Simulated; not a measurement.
# Measured and calculated field gradients in 6 compounds

All runs are DFT with the program (plane waves and PAW, scalar-relativistic, PBE and r2SCAN), on database cells with the atoms relaxed or as deposited. Moments are Pyykkö's of 2017.

(1) Set the calculated values against the measured ones.

Sources of the measured values: Cu2O: “Density functional theory-based electric field gradient database”, 2020, arXiv:2005.09255; SrTiO3: “Density functional theory-based electric field gradient database”, 2020, arXiv:2005.09255; BI3: “Density functional theory-based electric field gradient database”, 2020, arXiv:2005.09255; WS2: “Density functional theory-based electric field gradient database”, 2020, arXiv:2005.09255; MoS2: “Density functional theory-based electric field gradient database”, 2020, arXiv:2005.09255; AlN: Zeman et al., Molecules, 2020 (PMC7037746).

The runs hold the atoms at rest and leave out spin–orbit coupling. Both functionals use the same cell, which may belong to another temperature than the measurement. Some measured values are quoted at second hand. Measured V_zz are derived from couplings or splittings with the moments and η that the source takes. Measured couplings were at hand for 39 compounds. 24 of them are left out whatever their miss, since they come out as metals or magnets in the runs, have no run on a measured cell near the calculated equilibrium, have only a rough value or a gradient under 0.3 × 10²¹ V/m²; the rows are drawn at random from the other 15, one quantity a compound.

Answers

(1) 

```
compound           cell       quantity       unit  measured           PBE        r2SCAN
    Cu2O     Pn-3m, COD   |V_zz| at Cu  10²¹ V/m²       9.8  5.19 (-47 %)  7.72 (-21 %)
  SrTiO3     Pm-3m, COD    |V_zz| at O  10²¹ V/m²      1.62  1.30 (-20 %)   1.59 (-2 %)
     BI3    P6_3/m, COD    |V_zz| at I  10²¹ V/m²     71.29   70.4 (-1 %)   70.4 (-1 %)
     WS2  P6_3/mmc, COD    |V_zz| at S  10²¹ V/m²      4.82  4.29 (-11 %)  4.35 (-10 %)
    MoS2  P6_3/mmc, COD   |V_zz| at Mo  10²¹ V/m²      7.09   7.62 (+7 %)   7.71 (+9 %)
     AlN    P6_3mc, COD  |C_Q| of 27Al        MHz     1.914   1.79 (-6 %)   1.81 (-5 %)
```

With PBE the median miss is 9 %; 5 of 6 values come out too small, and the widest miss is that of Cu2O (-47 %). With r2SCAN the median miss is 7 %; 5 of 6 values come out too small, and the widest miss is that of Cu2O (-21 %). So they mostly come out too small.

Time and hardware: 12 timed runs behind this (inputs of 4 to 8 atoms) took 3.4 to 85 s of wall time each (median 8.9 s), on 1 to 4 threads of various Intel Xeon processors. Launch command of the longest: `dft run input.yaml --threads 1 --pin off --max-ram 3072MiB --backend cpu --events-out ev --progress --plain --runs-dir out`. The hosts were shared, and the program was a development build.
